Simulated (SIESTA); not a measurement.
## HgI2 under changes of volume

One of the cells (40.746 Å³/atom); the others are scaled copies at fixed shape and fractional positions:

```xyz
6
Lattice="2.3668 -3.7041 0.0000 2.3668 3.7041 0.0000 0.0000 0.0000 13.9430" Properties=species:S:1:pos:R:3 pbc="T T T"
Hg    2.3668    1.1750    7.0259
Hg    2.3668   -1.1750    0.0544
I     2.3668   -0.6897    5.1742
I     2.3668    0.6897   12.1457
I     2.3668    3.0418    8.8789
I     2.3668   -3.0418    1.9074
```

| Item | Value |
| --- | --- |
| Program | SIESTA 5.4.2 |
| Functional | LDA |
| Potentials or basis | PseudoDojo 0.4 standard (LDA files) |
| Basis | DZP (energy shift 0.003 Ry; two zetas on semicore shells) |
| Grid cutoff | 800 Ry |
| Energy shift | 0.003 Ry |
| k mesh | 5 × 5 × 2 |
| Occupations | fermi-dirac, width 0.05 eV |
| Spin | no spin polarisation |

```csv
volume (Å³/atom),energy over the lowest point (meV/atom),pressure (GPa),gap on the mesh (eV),largest force (eV/Å)
38.301,?,?,?,?
39.116,0.00,-0.2,2.32,0.856
39.931,3.01,-0.9,2.30,0.657
40.746,9.38,-1.5,2.27,0.485
41.561,18.69,-2.1,2.24,0.354
42.376,30.59,-2.6,2.21,0.289
43.191,44.74,-3.0,2.18,0.310
```

**Question.** What does the run at 38.301 Å³/atom give?

**Answer.** Energy over the lowest point 0.82 meV/atom; pressure 0.6 GPa; gap on the mesh 2.34 eV; largest force 1.081 eV/Å.

Worked out: A Birch-Murnaghan fit of order 3 (a polynomial in V^(-2/3)) to the other rows has its minimum at 38.87 Å³/atom, just outside them, with B0 = V·E''(V) = 37 GPa and B' = 5.2 at fixed shape and positions, which overstates the stiffness. It gives 0.82 meV/atom at 38.301 Å³/atom, against the run's 0.82, and -dE/dV = 0.6 GPa, against 0.6. A straight line through the other rows of the gap, of slope -1.44 eV per unit of ln V, extrapolates to 2.36 eV, against the run's 2.34.

Energies are extrapolated to zero smearing.

Caveats: short orbitals over semicore shells can move pressures by several GPa; the valence orbitals were made in a potential fitted to the semicore shell under them, which widens gaps by tenths of an eV or more; spin-orbit coupling is left out, which moves the levels of the heavy elements; an odd mesh through Γ misses points on the zone boundary, where band edges often lie; the basis of atomic orbitals isn't converged, which shifts pressures, moduli and gaps; forces of over 1 eV/Å show positions far from the minimum, so gaps and moduli don't describe the material at rest (some runs).

Cost: 7 timed runs behind this (LDA single point; inputs of 6 atoms) took 95 s to 1.8 min of wall time each (median 1.7 min), on one thread of Intel Xeon at 2.5 GHz (Skylake/Cascade Lake). Launch command of the longest: `siesta < HgI2.fdf > HgI2.out 2>&1`. The hosts were shared, so the times are rough.
